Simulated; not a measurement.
**Calculated with an electronic-structure code: CeCo₂Si₂, settings compared**

Input:

```yaml
crystal:
  lattice:
    - [0.0, 3.99952, 0.0]
    - [3.99952, 0.0, 0.0]
    - [1.99976, 1.99976, -4.938802]
  atoms:
    - { symbol: Si, position: [0.377, 0.377, 0.246] }
    - { symbol: Si, position: [0.623, 0.623, 0.754] }
    - { symbol: Ce, position: [0.0, 0.0, 0.0] }
    - { symbol: Co, position: [0.75, 0.25, 0.5] }
    - { symbol: Co, position: [0.25, 0.75, 0.5] }
  symmetry: { tolerance: 0.0003 }
kpoints:
  mp_grid: { grid: [5, 5, 5], shift: [0, 0, 0] }
magnetization:
  spin_polarized: false
scf:
  occupations: { method: gaussian, width: 0.0248 }
hamiltonian:
  pseudopotentials: { kind: paw }
  xc: pbe
basis:
  ecutwfc: 420
output:
  forces: true
  stress: true
  eigenvalues: true
  write_density: true
  write_potential: true
  elf: true
  volumetric_format: npy
```

Run with:

```bash
dft run input.yaml --threads 1 --pin off --max-ram 2560MiB --backend cpu --events-out ev --progress --plain --runs-dir out
```

Origin of the cell: a database entry, scaled a little.

Output of this run (shortened):

```
SCF iter   1: F=—  HF=-18103.168875 eV  Δρ=9.01e-3  dr2=6.10e-2
SCF iter   2: F=—  HF=-18103.169423 eV  Δρ=3.63e-3  dr2=8.98e-3  defer=21
SCF iter   3: F=—  HF=-18103.170669 eV  Δρ=9.72e-4  dr2=9.97e-4  defer=22
SCF iter   4: F=—  HF=-18103.170653 eV  Δρ=6.63e-4  dr2=3.09e-4  defer=22
SCF iter   5: F=—  HF=-18103.170627 eV  Δρ=1.26e-4  dr2=1.38e-5  defer=22
SCF iter   6: F=—  HF=-18103.170609 eV  Δρ=5.76e-5  dr2=3.76e-6  defer=22
SCF iter   7: F=—  HF=-18103.170608 eV  Δρ=1.91e-5  dr2=4.81e-7  defer=22
SCF iter   8: F=-18103.170608 eV  HF=-18103.170608 eV  Δρ=4.46e-6  dr2=2.13e-8
SCF 1 converged in 8 iterations: F = -18103.170608 eV  dr2 = 2.13e-8
SCF converged after 8 iterations
Free energy (F): -18103.170608 eV
Harris-Foulkes:  -18103.170608 eV  (|F-HF|=1.56e-8)
Internal energy: -18103.167216 eV  (E = F + TS)
E sigma→0 (E₀):  -18103.168912 eV
Entropy (-TS):   -0.003393 eV (-0.679 meV/atom)
Fermi energy:    13.950568 eV
--- Per-component energies (eV) ---
  E_band       = -578.837826
  E_kinetic    = 1369.842189
  E_local      = -8465.587309  (includes V_loc(G=0)·N_el)
  E_nonlocal   = 907.592917
  E_hartree    = 3656.133093
  E_xc         = -657.039108
  E_vxc        = -758.709317  (∫ρ·V_xc dr)
  E_paw        = -9530.856104  (= ΣΔE_a)
  E_vpaw       = -944.247867  (= ΣTr[D̂ρ^β])
  E_aug_tail   = 0.000209  (compensation charges beyond the density's cutoff)
  E_ewald      = -5383.253102
  E_smearing   = -0.003393  (= −TS)
  Σ components = -18103.170608   (vs F -18103.170608, Δ=0.00e0)
--- Forces (eV/Å), atoms counted from 1 ---
  atom   1  Si     0.000000     0.000000    -0.996445
  atom   2  Si    -0.000000     0.000000     0.996445
  atom   3  Ce     0.000000     0.000000     0.000000
  atom   4  Co     0.000000     0.000000     0.000000
  atom   5  Co    -0.000000     0.000000     0.000000
  max |Σ_I F_I| component: 0.0 eV/Å
--- Stress (GPa, compression-positive) ---
       -7.064311      -0.000000       0.000000
       -0.000000      -7.064311       0.000000
        0.000000       0.000000      -5.814666
  P = ⅓ Tr σ = -6.6478 GPa (-66.478 kbar)
```

The same input was run again with these changes:

1. `scf.occupations.width` 0.0248 → default; `scf.occupations.method` gaussian → tetrahedron_uncorrected
2. `scf.mixing.algorithm` default → msr1; `scf.mixing.beta` default → 0.2; `kpoints.mp_grid.grid` [5, 5, 5] → [6, 6, 6]; `scf.occupations.method` gaussian → fermi_dirac; `scf.occupations.width` 0.0248 → 0.3
3. `basis.ecutrho_ratio` default → 8
4. `scf.algorithm` default → density_mixing

```json
{"run": "base", "end": "converged", "SCF iterations": "8", "P (GPa)": "-6.65", "max force component (eV/Å)": "0.996", "moment (μB)": "–", "ΔE(σ→0) (meV/atom)": "0"}
{"run": "1", "end": "converged", "SCF iterations": "20", "P (GPa)": "-6.56", "max force component (eV/Å)": "1.053", "moment (μB)": "–", "ΔE(σ→0) (meV/atom)": "2.68"}
{"run": "2", "end": "converged", "SCF iterations": "13", "P (GPa)": "-3.21", "max force component (eV/Å)": "1.161", "moment (μB)": "–", "ΔE(σ→0) (meV/atom)": "-5.43"}
{"run": "3", "end": "converged", "SCF iterations": "8", "P (GPa)": "-6.65", "max force component (eV/Å)": "0.996", "moment (μB)": "–", "ΔE(σ→0) (meV/atom)": "0.00"}
{"run": "4", "end": "converged", "SCF iterations": "8", "P (GPa)": "-6.65", "max force component (eV/Å)": "0.996", "moment (μB)": "–", "ΔE(σ→0) (meV/atom)": "0.00"}
```

Energies are compared only where functional, datasets, charge and starting cell are the same.

Not properties of the system: run 2 (too coarse or loose: `scf.occupations.width` = 0.3).

Caveats of the base run: f shells without a U or exact exchange are poorly placed; no spin polarisation, so a magnetic state may lie lower; no spin-orbit coupling, though heavy elements are present; the k mesh is coarse if the cell is a metal.

Run 2: wide smearing.

The base run took 4.7 s on 1 thread of Intel(R) Xeon(R) Platinum 8175M CPU @ 2.50GHz (Skylake/Cascade Lake), with other jobs on the host, peak memory 0.45 GiB, from the program's own first density.
